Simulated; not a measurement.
Write the native input for the program that does the following.

- Task: single point
- Functional: PBE
- Potentials or basis: built-in PAW
- Cutoff: 420 eV (not typed: the program's choice for these potentials)
- k mesh: 8 × 8 × 8
- Occupations: gaussian, width 0.017 eV
- Spin: no spin polarisation

Crystal: GaSe.

```
CELL_PARAMETERS angstrom
1.88709 1.08951 8.70470
-1.88709 1.08951 8.70470
0.00000 -2.17902 8.70470
ATOMIC_POSITIONS crystal
Se 0.57597 0.57597 0.57597
Se 0.75767 0.75767 0.75767
Ga 0.95354 0.95354 0.95354
Ga 0.04681 0.04681 0.04681
```

Measurements of this composition are mostly on another form, of space group No. 187.

These files were run (other wordings do the same):

input.yaml

```yaml
crystal:
  lattice:
    - [1.8870902652, 1.0895120726, 8.7046986292]
    - [-1.8870902652, 1.0895120726, 8.7046986292]
    - [0.0, -2.1790241452, 8.7046986292]
  atoms:
    - { symbol: Se, position: [0.57597467, 0.57597467, 0.57597467] }
    - { symbol: Se, position: [0.75767237, 0.75767237, 0.75767237] }
    - { symbol: Ga, position: [0.95353952, 0.95353952, 0.95353952] }
    - { symbol: Ga, position: [0.04681344, 0.04681344, 0.04681344] }
hamiltonian:
  xc: pbe
  pseudopotentials: { kind: paw }
kpoints:
  mp_grid: { grid: [8, 8, 8] }
scf:
  occupations: { method: gaussian, width: 0.017 }
output:
  forces: true
  stress: true
  eigenvalues: true
```

Potentials or basis: built-in PAW.

The run is started by

```console
$ dft run input.yaml --threads 2 --pin off --max-ram 5632MiB --backend cpu --events-out ev --progress --plain --runs-dir out
```

It gave:

| Quantity | Value |
| --- | --- |
| Pressure | 1.9 GPa |
| Largest force | 0.279 eV/Å |
| Band gap on the k mesh | 1.34 eV, direct |

It took 9.3 s on 2 threads of Intel(R) Xeon(R) Processor @ 2.70GHz, with other jobs on the host, peak memory 0.49 GiB.
